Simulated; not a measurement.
Structure from Materials Project entry mp-27916 (possibly hypothetical), not relaxed further.

An input for AgBiSe₂ and the output that it gave: DFT, LDA, all-electron LAPW, scalar-relativistic.

Command: `dft run input.yaml --threads 1 --pin off --max-ram 3072MiB --backend cpu --events-out ev --progress --plain --runs-dir out` The run took about 220 s on 1 thread of a shared machine.

```yaml
crystal:
  lattice:
    - [2.0858607835, 1.2042722848, 6.5849213033]
    - [-2.0858607835, 1.2042722848, 6.5849213033]
    - [0.0, -2.4085445697, 6.5849213033]
  atoms:
    - { symbol: Ag, position: [0.0, 0.0, 0.0] }
    - { symbol: Bi, position: [0.5, 0.5, 0.5] }
    - { symbol: Se, position: [0.25379407, 0.25379407, 0.25379407] }
    - { symbol: Se, position: [0.74620593, 0.74620593, 0.74620593] }
kpoints:
  mp_grid: { grid: [9, 9, 9] }
  band_path:
    path:
      - [0.0, 0.0, 0.0]
      - [0.5, 0.5, 0.5]
      - [0.8110357936, 0.1889642064, 0.5]
      - [0.5, -0.1889642064, 0.1889642064]
      - [0.5, 0.0, 0.0]
      - [0.0, 0.0, 0.0]
      - [0.3444821032, -0.3444821032, 0.0]
      - [0.6555178968, 0.0, 0.3444821032]
      - [0.5, 0.0, 0.5]
    npoints: 8
scf:
  occupations: { method: fermi_dirac, width: 0.02 }
hamiltonian:
  xc: lda
  pseudopotentials: { kind: all_electron, lapw: { basis_error: 0.0005 } }
output:
  forces: true
  stress: true
  eigenvalues: true
  populations: true
  dos: { projected: true, de: 0.2, e_range: [-14, 8] }
```

The log:

```
Ag: projections on atomic orbitals take those of the free atom 1s2 2s2 2p6 3s2 3p6 3d10 4s2 4p6 4d10 5s1, of charge +0.00 (hamiltonian.pseudopotentials.projection_atoms)
Bi: projections on atomic orbitals take those of the free atom 1s2 2s2 2p6 3s2 3p6 3d10 4s2 4p6 4d10 4f14 5s2 5p6 5d10 6s2 6p3, of charge +0.00 (hamiltonian.pseudopotentials.projection_atoms)
Se: projections on atomic orbitals take those of the free atom 1s2 2s2 2p6 3s2 3p6 3d10 4s2 4p4, of charge +0.00 (hamiltonian.pseudopotentials.projection_atoms)
LAPW: plane waves up to 7.871 Å⁻¹, error target 5.0e-4 eV per atom; small_component_spin mean_spin; Se in spheres of 1.373 Å, 24 of its electrons in bands, Dirac shells []; Ag in spheres of 1.502 Å, 19 of its electrons in bands, Dirac shells []; Bi in spheres of 1.519 Å, 37 of its electrons in bands, Dirac shells []
Engine: dft
Pseudopotentials: kind: all_electron
Pseudopotential: Ag, LAPW, valence charge 19, Koelling and Harmon's equation, gaussian nucleus
Pseudopotential: Bi, LAPW, valence charge 37, Koelling and Harmon's equation, gaussian nucleus
Pseudopotential: Se, LAPW, valence charge 24, Koelling and Harmon's equation, gaussian nucleus
Functional definition: SPW92
  exchange = slater_x
  correlation = pw_c
Crystal: 4 atoms, lattice volume = 99.246 Å³
Basis set: ecut = 236.01261033496277 eV, 821 PW (Γ), FFT grids on a1−a3, a2−a3, a3, exchange–correlation at level 2
Bands: 63, of which v1, the nominal top of the filled ones, is band 52 counted from 1 (51 counted from 0)
Symmetry: 12 space group operations
Space group: R-3m (ITA 166), of the structure as read, at distance tolerance 4.6e-5 Å
k-points: 85 of 729
Non-local potential: Ag, projectors of the file, none
Non-local potential: Bi, projectors of the file, none
Non-local potential: Se, projectors of the file, none
Initial density: superposition of atomic densities (chi_scale 0.1, normalization cell, long waves kept (reshape's long-wave potential 0.07 eV rms))
Initial wavefunctions: plane waves of lowest kinetic energy (no species holds an atomic orbital)
Functional: x = slater, c = lda
iter 1 solved again at ethr=1.53e-3 eV; its pass at ethr=1.00e-1 eV (dr2=1.59e0 eV) is discarded
SCF iter   1: F=—  HF=-862000.930758 eV  |F-HF|=—  |Δ(HF+E_count)|=         —  Δρ=2.51e-2  dr2=1.59e0  ethr=1.53e-3  ⟨swp⟩=2.0  Hψ=33280  notcnv=0
preconditioner: auto → Resta (q_TF=auto, 2.750 Å⁻¹)  ε∞=3.2  [insulator: Δε(μ)=0.372 eV  Ē_g=15.480 eV  σ=0.020 eV  W_gap=1.00  n_scr=28 (ndim 8)  ℏωp=23.0 eV  f_vac=0.068  D(μ)=0.00/eV (n_scr^D=0)  ε∞_Penn≈3.2]
iter 2 solved again at ethr=1.35e-4 eV; its pass at ethr=1.53e-3 eV (dr2=1.41e-1 eV) is discarded
SCF iter   2: F=—  HF=-862000.394447 eV  |F-HF|=—  |Δ(HF+E_count)|=   5.36e-1  Δρ=8.18e-3  dr2=1.41e-1  ethr=1.35e-4  ⟨swp⟩=2.0  Hψ=28205  notcnv=0
SCF iter   3: F=—  HF=-862000.351101 eV  |F-HF|=—  |Δ(HF+E_count)|=   4.33e-2  Δρ=5.85e-3  dr2=6.53e-2  ethr=1.35e-4  ⟨swp⟩=2.4  Hψ=16590  notcnv=0
SCF iter   4: F=—  HF=-862000.331346 eV  |F-HF|=—  |Δ(HF+E_count)|=   1.98e-2  Δρ=3.05e-3  dr2=1.73e-2  ethr=6.28e-5  ⟨swp⟩=2.0  Hψ=15976  notcnv=0
SCF iter   5: F=—  HF=-862000.329764 eV  |F-HF|=—  |Δ(HF+E_count)|=   1.58e-3  Δρ=5.59e-4  dr2=4.88e-4  ethr=1.67e-5  ⟨swp⟩=2.0  Hψ=15702  notcnv=0
SCF iter   6: F=—  HF=-862000.329474 eV  |F-HF|=—  |Δ(HF+E_count)|=   2.90e-4  Δρ=1.71e-4  dr2=2.51e-5  ethr=4.69e-7  ⟨swp⟩=2.0  Hψ=15642  notcnv=0
SCF iter   7: F=—  HF=-862000.329466 eV  |F-HF|=—  |Δ(HF+E_count)|=   7.60e-6  Δρ=6.02e-5  dr2=3.44e-6  ethr=2.42e-8  ⟨swp⟩=2.0  Hψ=15642  notcnv=0
SCF iter   8: F=—  HF=-862000.329467 eV  |F-HF|=—  |Δ(HF+E_count)|=   1.28e-6  Δρ=1.56e-5  dr2=3.80e-7  ethr=3.30e-9  ⟨swp⟩=2.2  Hψ=15660  notcnv=0
iter 9 did not close the SCF: its close was put off for a basis of augmented plane waves that was refined there (scf_convergence_deferred on its scf_iter line)
SCF iter   9: F=-862000.329467 eV  HF=-862000.329467 eV  |F-HF|=4.30e-8  |Δ(HF+E_count)|=   1.48e-7  Δρ=5.21e-6  dr2=3.81e-8  ethr=3.65e-10  ⟨swp⟩=2.0  Hψ=15642  notcnv=0
SCF iter  10: F=—  HF=-862000.329526 eV  |F-HF|=—  |Δ(HF+E_count)|=         —  Δρ=1.13e-5  dr2=2.98e-7  ethr=3.66e-11  ⟨swp⟩=2.0  Hψ=15643  notcnv=0
the basis was enlarged: its passes take 61.4 KiB over the memory plan, 1 of 1 planned eigensolver slots
SCF iter  11: F=—  HF=-862000.329520 eV  |F-HF|=—  |Δ(HF+E_count)|=   6.42e-6  Δρ=1.18e-5  dr2=3.04e-7  ethr=3.66e-11  ⟨swp⟩=3.0  Hψ=17186  notcnv=0
SCF iter  12: F=-862000.329520 eV  HF=-862000.329520 eV  |F-HF|=9.08e-9  |Δ(HF+E_count)|=   1.96e-7  Δρ=1.60e-6  dr2=7.20e-9  ethr=3.66e-11  ⟨swp⟩=3.0  Hψ=16627  notcnv=0
SCF 1 converged in 12 iterations: F = -862000.329520 eV  dr2 = 7.20e-9
NSCF: frozen V_eff on 65 k-points
SCF converged after 12 iterations
Free energy (F): -862000.329520 eV
Harris-Foulkes:  -862000.329520 eV  (|F-HF|=9.08e-9)
Internal energy: -862000.329387 eV  (E = F + TS)
E sigma→0 (E₀):  -862000.329453 eV
Entropy (-TS):   -0.000133 eV (-0.033 meV/atom)
Fermi energy:    12.138128 eV
--- Per-component energies (eV) ---
  E_band       = -6109.786240
  E_kinetic    = 963702.166512
  E_xc         = -19041.104281
  E_electrostatic = -1806661.391618  (all electrons and nuclei)
  E_smearing   = -0.000133  (= −TS)
  E_closure    = 0.000000  (closes the sum)
  E_atoms      = -861982.807664  (free atoms, spherical and without spin; not in F)
  Σ components = -862000.329520   (vs F -862000.329520, Δ=0.00e0)
  Basis errors (estimates in eV, not in F): energy 1.7e-4 per atom: plane waves 1.6e-4 (8.6e-5 summed), levels above the bands 4.6e-205, relativity 3.3e-9, radial functions 1.3e-5, core shells 1.6e-7; eigenvalues (radial functions only) 2.0e-6; not estimated: angular momenta, meshes, grids; target (lapw.basis_error) 5.0e-4; muffin-tin radii Se 1.373 Å, Ag 1.502 Å, Bi 1.519 Å
--- Forces (eV/Å), atoms counted from 1 ---
  atom   1  Ag    -0.00000000     0.00000000     0.00000000
  atom   2  Bi     0.00000000    -0.00000000    -0.00000000
  atom   3  Se     0.00000000    -0.00000000     0.23950789
  atom   4  Se     0.00000000     0.00000000    -0.23950789
  max |Σ_I F_I| component: 3.29e-32 eV/Å
--- Stress (GPa, compression-positive) ---
       -4.314391       0.000000      -0.000000
        0.000000      -4.314391      -0.000000
       -0.000000      -0.000000      -4.203774
  P = ⅓ Tr σ = -4.2775 GPa (-42.775 kbar)
--- Band table (eV; the first three rows and the last of 85) ---
  k-point 0: bands = ["-194.7690", "-194.7690", "-141.5434", "-136.7888", "-136.7864", "-136.7864", "-136.7861", "-136.7843", "-136.7843", "-136.7842", "-134.8061", "-134.8061", "-134.8046", "-134.8046", "-134.8046", "-134.8046", "-79.6623", "-79.6619", "-79.6619", "-78.7791", "-42.3596", "-42.3560", "-42.3560", "-35.5584", "-35.5584", "-35.5582", "-35.5582", "-35.5563", "-35.5563", "-35.5553", "-35.5553", "-35.5551", "-35.5551", "-11.0533", "-11.0533", "-11.0429", "-11.0346", "-11.0346", "-2.3139", "-0.6709", "2.2771", "7.7980", "7.7980", "8.0856", "8.5567", "8.5567", "9.5277", "10.1176", "10.1176", "10.2733", "11.4723", "11.4723", "12.6579", "13.5848", "13.5848", "15.5225", "18.8417", "19.1592", "19.1592", "19.2945", "19.9993", "19.9993", "20.8239"]
  k-point 1: bands = ["-194.7690", "-194.7690", "-141.5434", "-136.7888", "-136.7864", "-136.7864", "-136.7861", "-136.7843", "-136.7843", "-136.7842", "-134.8061", "-134.8061", "-134.8046", "-134.8046", "-134.8046", "-134.8046", "-79.6623", "-79.6619", "-79.6619", "-78.7791", "-42.3596", "-42.3561", "-42.3560", "-35.5584", "-35.5584", "-35.5582", "-35.5582", "-35.5563", "-35.5562", "-35.5553", "-35.5553", "-35.5551", "-35.5551", "-11.0551", "-11.0511", "-11.0413", "-11.0358", "-11.0343", "-2.2080", "-0.6401", "2.2401", "7.6678", "7.8037", "7.9634", "8.4993", "8.5245", "9.0334", "10.0819", "10.2655", "10.4811", "11.0378", "11.2064", "12.8953", "13.6556", "13.9426", "16.4479", "17.9864", "18.5851", "18.9587", "19.2055", "20.0271", "20.4871", "21.6950"]
  k-point 2: bands = ["-194.7690", "-194.7690", "-141.5434", "-136.7888", "-136.7864", "-136.7864", "-136.7861", "-136.7843", "-136.7843", "-136.7842", "-134.8061", "-134.8061", "-134.8046", "-134.8046", "-134.8046", "-134.8046", "-79.6623", "-79.6619", "-79.6619", "-78.7791", "-42.3596", "-42.3563", "-42.3560", "-35.5583", "-35.5583", "-35.5583", "-35.5582", "-35.5563", "-35.5562", "-35.5552", "-35.5552", "-35.5551", "-35.5551", "-11.0603", "-11.0466", "-11.0402", "-11.0351", "-11.0323", "-1.9027", "-0.5625", "2.0684", "7.4543", "7.6903", "7.7822", "8.3227", "8.4985", "8.8046", "9.1678", "9.9902", "10.4002", "10.7241", "11.5309", "13.0540", "14.3265", "14.5954", "16.4609", "17.3304", "18.5411", "18.9599", "19.2908", "20.3846", "21.3219", "21.9001"]
  k-point 84: bands = ["-194.7690", "-194.7690", "-141.5434", "-136.7888", "-136.7864", "-136.7864", "-136.7861", "-136.7843", "-136.7843", "-136.7842", "-134.8061", "-134.8061", "-134.8046", "-134.8046", "-134.8046", "-134.8046", "-79.6623", "-79.6619", "-79.6619", "-78.7791", "-42.3596", "-42.3561", "-42.3560", "-35.5583", "-35.5583", "-35.5583", "-35.5583", "-35.5563", "-35.5563", "-35.5552", "-35.5552", "-35.5552", "-35.5552", "-11.0551", "-11.0511", "-11.0413", "-11.0358", "-11.0343", "-2.0165", "-1.0368", "2.5912", "7.6735", "7.8080", "7.8743", "8.4558", "8.5116", "9.0669", "9.7297", "10.0264", "10.2956", "11.2574", "11.8777", "12.9318", "13.9603", "14.1470", "16.3414", "16.9270", "18.0268", "18.5650", "18.9746", "20.1133", "20.2550", "21.0487"]
--- Löwdin populations: 4 sites ---
  site symbol       q [e]
     0     Ag     46.5021
     1     Bi     82.4075
     2     Se     34.4570
     3     Se     34.4570
  spilling = 0.000891 (of n_electrons = 198.000000)
```
